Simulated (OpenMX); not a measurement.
# InTe (Fm-3m) in OpenMX: notebook, part 2 of 2

OpenMX 3.8.5. Earlier steps stand in the parts before.

### Step 5. Single point, PBE (atom 2 moved by [0.0, 0.0354, 0.0354] A)

Input file InTe.dat:

```
System.CurrrentDirectory             ./
System.Name                          InTe
DATA.PATH                            ./DFT_DATA13
level.of.stdout                      1
level.of.fileout                     1
Species.Number                       2
<Definition.of.Atomic.Species
  Te  Te7.0-s3p2d2f1         Te_PBE13
  In  In7.0-s3p2d2           In_PBE13
Definition.of.Atomic.Species>

Atoms.Number                         2
Atoms.SpeciesAndCoordinates.Unit     FRAC
<Atoms.SpeciesAndCoordinates
    1  Te    0.5000000000    0.5000000000    0.5000000000   8.000  8.000
    2  In    0.0114790062    0.0000000000    0.0000000000   6.500  6.500
Atoms.SpeciesAndCoordinates>

Atoms.UnitVectors.Unit               Ang
<Atoms.UnitVectors
     0.0000000000    3.0800000000    3.0800000000
     3.0800000000    0.0000000000    3.0800000000
     3.0800000000    3.0800000000    0.0000000000
Atoms.UnitVectors>

scf.XcType                           GGA-PBE
scf.SpinPolarization                 off
scf.ElectronicTemperature            580.226
scf.energycutoff                     700.0
scf.maxIter                          100
scf.EigenvalueSolver                 band
scf.Kgrid                            7 7 7
scf.Mixing.Type                      rmm-diisk
scf.Init.Mixing.Weight               0.05
scf.Min.Mixing.Weight                0.001
scf.Max.Mixing.Weight                0.3
scf.Mixing.History                   25
scf.Mixing.StartPulay                8
scf.criterion                        1.0e-8
MD.Type                              nomd
scf.fixed.grid                       0.000000000000 0.000000000000 0.000000000000
```

Potentials or basis: OpenMX 2013 PBE set, Te7.0-s3p2d2f1, In7.0-s3p2d2, grid cutoff 700 Ry.

Launch:

```
$ openmx InTe.dat -nt 1 > InTe.std
```

InTe.out:

```text
Required cutoff energy (Ryd) for 3D-grids = 700.0000
      Used cutoff energy (Ryd) for 3D-grids = 685.2325, 685.2325, 685.2325
  Num. of grids of a-, b-, and c-axes = 56, 56, 56

  Num.Grid1.    56
  Num.Grid2.    56
  Num.Grid3.    56

  Cell_Volume =    394.347100982819 (Bohr^3)
  GridVol     =      0.002245507818 (Bohr^3)
  Cell vectors (bohr) of the grid cell (gtv)
    gtv_a =  0.000000000000,  0.103934929372,  0.103934929372
    gtv_b =  0.103934929372,  0.000000000000,  0.103934929372
    gtv_c =  0.103934929372,  0.103934929372,  0.000000000000
    |gtv_a| =  0.146986186722
    |gtv_b| =  0.146986186722
    |gtv_c| =  0.146986186722

[... 227 lines left out ...]
  px          1   -0.015558601 -0.015558601  -0.031117202   0.000000000
  py          1   -0.015528273 -0.015528273  -0.031056546   0.000000000
  pz          1   -0.015528261 -0.015528261  -0.031056523   0.000000000
   sum over m     -0.046615135 -0.046615135  -0.093230270   0.000000000
   sum over m+mul  0.481686722  0.481686722   0.963373444   0.000000000
  d3z^2-r^2   0    0.996814325  0.996814325   1.993628650   0.000000000
  dx^2-y^2    0    0.996813831  0.996813831   1.993627663   0.000000000
  dxy         0    0.998085355  0.998085355   1.996170710   0.000000000
  dxz         0    0.998085351  0.998085351   1.996170702   0.000000000
  dyz         0    0.998078374  0.998078374   1.996156748   0.000000000
   sum over m      4.987877237  4.987877237   9.975754474   0.000000000
  d3z^2-r^2   1    0.033381743  0.033381743   0.066763486   0.000000000
  dx^2-y^2    1    0.033366040  0.033366040   0.066732080   0.000000000
  dxy         1    0.013168789  0.013168789   0.026337578   0.000000000
  dxz         1    0.013168798  0.013168798   0.026337596   0.000000000
  dyz         1    0.013187762  0.013187762   0.026375523   0.000000000
   sum over m      0.106273132  0.106273132   0.212546264   0.000000000
   sum over m+mul  5.094150369  5.094150369  10.188300737   0.000000000

***********************************************************
       xyz-coordinates (Ang) and forces (Hartree/Bohr)
***********************************************************

<coordinates.forces
  2
    1    Te     3.08000   3.08000   3.08000  -0.000009766671  0.001744761247  0.001744766733
    2    In     0.00000   0.03536   0.03536   0.000020877389 -0.001713904572 -0.001713903552
coordinates.forces>

***********************************************************
       Fractional coordinates of the final structure
***********************************************************

     1     Te     0.50000000000000   0.50000000000000   0.50000000000000
     2     In     0.01147900620000  -0.00000000000000   0.00000000000000
```

Results:

```yaml
Free_energy: -4254.3285 eV
Largest_force: 0.127 eV/Å
Band_gap_on_the_k_mesh: none (metal or under the smearing width)
Mulliken_charges: Te -0.35; In +0.35 e
```

Forces in eV/Å, atoms in the order of the input:
```
Te  -0.001  0.090  0.090
In   0.001 -0.088 -0.088
```

Caveat: Mulliken charges move with the basis; the basis of atomic orbitals isn't converged, which shifts pressures, moduli and gaps. The run has no spin-orbit coupling, so splittings on Te are missing.

### Step 6. Single point, PBE (atom 2 moved by [0.0, -0.0354, -0.0354] A)

InTe.dat, as its differences from that of step 5:

```diff
@@ -15,3 +15,3 @@
     1  Te    0.5000000000    0.5000000000    0.5000000000   8.000  8.000
-    2  In    0.0114790062    0.0000000000    0.0000000000   6.500  6.500
+    2  In   -0.0114790062    0.0000000000    0.0000000000   6.500  6.500
 Atoms.SpeciesAndCoordinates>
```

Potentials or basis: OpenMX 2013 PBE set, Te7.0-s3p2d2f1, In7.0-s3p2d2, grid cutoff 700 Ry.

Launch:

```
$ openmx InTe.dat -nt 1 > InTe.std
```

The run converged. Its results:

| Quantity | Value |
| --- | --- |
| Free energy | -4254.3285 eV |
| Largest force | 0.127 eV/Å |
| Band gap on the k mesh | none (metal or under the smearing width) |
| Mulliken charges | Te -0.35; In +0.35 e |

Forces in eV/Å, atoms in the order of the input:
```
Te   0.001 -0.090 -0.090
In  -0.001  0.088  0.088
```

Levels at points of the mesh, in eV from the Fermi level:
| k point | band 12 | band 13 | band 14 | band 15 | band 16 | band 17 | band 18 | band 19 |
| --- | --- | --- | --- | --- | --- | --- | --- | --- |
| (0.00, 0.00, 0.00) | -2.21 | -1.65 | -1.65 | -1.64 | 5.34 | 5.35 | 5.42 | 5.66 |

Caveat: Mulliken charges move with the basis; the basis of atomic orbitals isn't converged, which shifts pressures, moduli and gaps. Spin-orbit coupling is left out, which matters for the levels of Te.

### Step 7. Overview

```tsv
cell	gap on the mesh (eV)	largest force (eV/Å)
as given	none	-
atom 1 moved by [0.0, 0.0354, 0.0354] A	none	0.13
atom 1 moved by [0.0, -0.0354, -0.0354] A	none	0.13
atom 2 moved by [0.0, 0.0354, 0.0354] A	none	0.13
atom 2 moved by [0.0, -0.0354, -0.0354] A	none	0.13
```

Alike in all rows: task single point; level PBE; potentials or basis OpenMX 2013 PBE set, Te7.0-s3p2d2f1, In7.0-s3p2d2, grid cutoff 700 Ry; no spin polarisation; k mesh 7 × 7 × 7; smearing fermi-dirac 0.05 eV.

Caveats: the basis of atomic orbitals isn't converged, which shifts pressures, moduli and gaps.

Absolute energies hang on the potentials; compare differences alone.
